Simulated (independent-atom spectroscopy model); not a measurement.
Line intensities are computed for a thin foil, without absorption or detector efficiency. Only a fixed set of main lines is modelled (Kα, Kβ; from Sc Lℓ, Lη, Lα, Lβ1-4,6,15, Lγ1-3; from Gd Mα and Mβ, which are rough), and Siegbahn partners within 80 eV are merged at their weighted mean. Lines under 0.5 % are left out. Conditions: 200 keV beam, spectrum up to 40 keV.

Q: Every element of the compound shows at least one peak. Which elements are present, and in what ratio?

```
energy (keV)  relative intensity
       0.556                 8.4
       0.568                 2.5
       0.637                63.2
       0.648                19.5
       0.720                 3.8
       0.743                 6.6
       0.760                 1.7
       0.851                88.6
       0.868                24.4
       0.940                 4.7
       1.037                 4.8
       1.068                 1.8
       1.188                97.8
       1.219                41.4
       1.291                 5.4
       5.895               100.0
       6.490                13.4
       7.472                94.9
       8.265                12.9
       9.876                82.2
      10.980                11.8
```

In this model the signal per atom, relative to the largest, is 1.00 for the peak at 5.895, 0.949 for the peak at 7.472, 0.978 for the peak at 1.188.

A: MnNiGe. Assignments: 0.556 Mn Lℓ, 0.568 Mn Lη, 0.637 Mn Lα1,2, 0.648 Mn Lβ1, 0.720 Mn Lβ3,4, 0.743 Ni Lℓ, 0.760 Ni Lη, 0.851 Ni Lα1,2, 0.868 Ni Lβ1, 0.940 Ni Lβ3,4, 1.037 Ge Lℓ, 1.068 Ge Lη, 1.188 Ge Lα1,2, 1.219 Ge Lβ1, 1.291 Ge Lβ3,4, 5.895 Mn Kα1,2, 6.490 Mn Kβ1,3, 7.472 Ni Kα1,2, 8.265 Ni Kβ1,3, 9.876 Ge Kα1,2, 10.980 Ge Kβ1,3. Intensity over signal per atom gives Mn 100.0/1.00 ≈ 100, Ni 94.9/0.949 ≈ 100, Ge 97.8/0.978 ≈ 100, in the ratio 1 : 1 : 1.
